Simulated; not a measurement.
**KMg3AlSi3O10F2: a ladder of calculations**

Cell of run 1: a Materials Project structure (computed, not necessarily an observed phase), taken as it stands.

```xyz
20
Lattice="5.2945 0.0000 0.0000 2.6443 4.5877 0.0000 0.8489 1.5522 10.0018" Properties=species:S:1:pos:R:3 pbc="T T T"
K     2.1767    3.8427    9.8019
Mg    5.6892    3.8454    5.0611
Mg    3.0751    2.2848    5.0535
Mg    0.4393    0.7944    5.0513
Al    4.8262    5.3703    7.7520
Si    4.8288    2.3103    7.7922
Si    3.9696    0.7670    2.2780
Si    3.9592    3.8176    2.2796
O     8.5615    5.8430    8.3456
O     2.6571    4.6166    1.6892
O     4.8293    5.3691    6.0047
O     4.8293    2.3067    6.1277
O     3.9797    0.7825    3.8859
O     3.9445    3.8093    3.8870
O     3.3706    1.8973    8.3466
O     5.1995    3.7821    8.3404
O     5.3024    4.5583    1.7068
O     3.9292    2.2929    1.6831
F     2.1881    3.8399    5.9430
F     6.5735    2.3388    3.9889
```

Atom numbers follow the list; atoms alike are taken as one site, whose name carries the number of the first.

All runs are DFT with the program (plane waves and PAW, scalar-relativistic unless spin–orbit coupling is named, Γ-centred meshes, Fermi–Dirac smearing where given) in this cell.

Run 1: PBE, atoms as given; 420 eV, 5×5×3 k-points, smearing 0.02 eV.
Run 2: r2SCAN, atoms as given; 500 eV, 5×5×3 k-points, smearing 0.02 eV.
Run 3: PBE, gradients read without the response of the cores, atoms as given; 420 eV, 5×5×3 k-points, smearing 0.02 eV.

(1) What does each run give, and what moves the gradients most?

Results:

(1) 

| run | O10 V_zz (η) | O15 V_zz (η) | O17 V_zz (η) | O18 V_zz (η) |
| --- | --- | --- | --- | --- |
| 1 | 9.17 (0.13) | 5.56 (0.34) | 9.24 (0.13) | 9.14 (0.13) |
| 2 | 9.03 (0.13) | 5.40 (0.32) | 9.10 (0.13) | 9.00 (0.13) |
| 3 | 9.45 (0.13) | 5.75 (0.34) | 9.53 (0.13) | 9.43 (0.13) |

V_zz in 10²¹ V/m²; 4 of the 20 sets of like atoms are followed. Against run 1, the gradient tensors on these sites move by at most 0.20 in run 2 (O15), 0.29 in run 3 (O17). Taken one at a time, the response of the cores moves the tensors on these sites by up to 0.29 (largest principal value of the change, on O17), the functional (r2SCAN with its higher cutoff) by 0.20 (O15).

In runs 1, 3 the atoms aren't at the calculated equilibrium (largest force 0.38, 0.38 eV/Å).

Timing: 3 timed runs behind this (inputs of 20 atoms) needed 54 s to 1.7 min of wall time each, on one thread of Intel Xeon 6975P-C (Granite Rapids). Launch command: `dft run input.yaml --threads 1 --pin off --max-ram 2560MiB --backend cpu --events-out ev --progress --plain --runs-dir out`. The hosts were shared with other jobs. The program was a development build.
